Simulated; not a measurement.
A crystal relaxed with r2SCAN in a PAW code has space group Ima2 (No. 46) and a = 9.837 Å, b = 8.545 Å, c = 5.104 Å.

```tsv
atom	site	x	y	z
Si	8c	0.0920	0.6502	0.4996
Xx	8c	0.0588	0.7867	0.2904
Xx	4b	0.2500	0.6006	0.4765
Xx	4a	0.0000	0.5000	0.4381
```

The r2SCAN gap is indirect, 6.45 eV (k = (0.188, 0.448, -0.448) to Γ), below the direct gap of 6.70 eV at Γ. With HSE06 the valence top lies at k = (0.188, 0.448, -0.448) and the conduction bottom at Γ, 7.45 eV higher; the smallest vertical gap, at Γ, is 7.71 eV. The PBE0 gap is indirect, 8.22 eV (k = (0.188, 0.448, -0.448) to Γ), below the direct gap of 8.47 eV at Γ. Meshes: r2SCAN 6×6×6, HSE06 4×4×4, PBE0 4×4×4. r2SCAN's ε∞ is 1.9 along x and y, 2.0 along z.

Task: Which element is Xx?
A. O
B. Te
C. S
D. Se

Result: A. Xx is O: a 12-atom cell of SiO₂ started from a crystallographic database. Si is surrounded by 4 O at 1.60–1.62 Å; O is surrounded by 2 Si at 1.61–1.62 Å; O is surrounded by 2 Si at 1.62 Å; O is surrounded by 2 Si at 1.60 Å.

(Simulation; spin polarisation is off.)

Where an edge lies off the special points, it is a point of the mesh or the k point where a search put PBE's edge or least direct gap, reused for the other functionals, whose own edges may lie a little apart.

Coordinates of k points refer to the reciprocal vectors of the primitive cell of the runs.

For a response run the program warns that the ground state's bands aren't all converged, so ε∞ carries an extra error.

Time and hardware: 7 timed runs behind this (inputs of 12 atoms) needed 20 s to 2.9 min of wall time each (median 99 s), on one NVIDIA H100 GPU, with 2 threads of AMD EPYC 7R13 (Zen 3). For example: r2SCAN single point, 20 s; PBE band structure, 23 s; r2SCAN relaxation, 58 s; HSE06 single point, 99 s; PBE0 single point, 1.7 min; PBE relaxation, 2.6 min. This isn't a like-for-like benchmark. The hosts were shared, so the times are rough. The program was a development build.
